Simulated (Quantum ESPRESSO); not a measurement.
GeAs, 2 atoms in the cell. The typed cell holds 2 atoms: a = 4.018 Å, b = 4.018 Å, c = 4.018 Å, α = 124.64°, β = 124.64°, γ = 82.14°. The cell comes from a database or a generator and needn't be the stable form of this composition. The cell isn't the ideal one: atoms moved at random, drawn with an rms of 0.05 Å.

| Item | Value |
| --- | --- |
| Program | Quantum ESPRESSO 7.5 |
| Task | single point |
| Functional | PBE |
| Potentials or basis | SSSP 1.3 efficiency PBE |
| Cutoff | 748 eV |
| Density cutoff | 5987 eV |
| k mesh | 10 × 10 × 10 |
| Occupations | fermi-dirac, width 0.05 eV |
| Spin | no spin polarisation |
| Mixing beta | 0.5 |
| Most SCF iterations | 120 |
| SCF threshold | 4e-10 Ry |

Potentials or basis: SSSP 1.3 efficiency PBE.

Launch:

```sh
$ OMP_NUM_THREADS=1 pw.x -in pw.in > pw.out
```

Hardware: 1 thread of Intel(R) Xeon(R) Platinum 8375C CPU @ 2.90GHz (Ice Lake), with other jobs on the host.

Question: How long does it take, and how much memory?

Answer: Wall time 3.1 min on 1 thread of Intel(R) Xeon(R) Platinum 8375C CPU @ 2.90GHz (Ice Lake) (shared host), peak memory 0.46 GiB. Counts: scf iterations 8, bands 16, k points 504, g dense 44459.
